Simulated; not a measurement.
# Which way does ZnCl2 + CaF2 ⇌ ZnF2 + CaCl2 run?

Plane-wave DFT with scalar-relativistic PAW potentials, cutoff 500 eV, Γ-centred meshes chosen by cell and gap, Gaussian smearing with energies taken to zero width. Every cell was relaxed (cell and atoms) in a run of its own, within the symmetry of its start. Functional: r2SCAN.

Total energies hold large constants for each element; a whole number of eV per atom of each element is taken off below, which cancels in a balanced reaction.

| compound | lowest structure computed | structures tried | V (Å³/atom) | gap on mesh (eV) | E (eV per formula unit, common shift removed) |
| --- | --- | --- | --- | --- | --- |
| ZnCl2 | I-42d | 3 | 25.75 | 4.73 | -2.8505 |
| CaF2 | Fm-3m | 6 | 13.41 | 8.03 | -12.1197 |
| ZnF2 | P4_2/mnm | 2 | 11.53 | 4.28 | -7.1551 |
| CaCl2 | Pnnm | 4 | 28.08 | 6.02 | -6.9276 |

Task: Work out the reaction energy at 0 K.

Result: ΔE = E(ZnF2) + E(CaCl2) − E(ZnCl2) − E(CaF2) = 0.888 eV, or 86 kJ per mole of reaction (148 meV/atom). The left side is lower: Zn takes Cl and Ca takes F. Pauling's electronegativities (Ca 1.0, Zn 1.65; Cl 3.16, F 3.98) would pair Ca with F, the most ionic bond; the result follows that. All four are computed as solids; where they are solids at ordinary conditions entropy changes little. A lower structure that wasn't tried would shift the value, and mixed crystals may lie lower than either side.

Run times: 4 timed runs behind this (r2SCAN cell relaxation; inputs of 3 to 6 atoms) needed 5.6 s to 3.5 min of wall time each, on 1 to 8 threads of various Arm Neoverse and Intel Xeon processors (where recorded). Some hosts were shared, so the times are rough. The program was a development build.
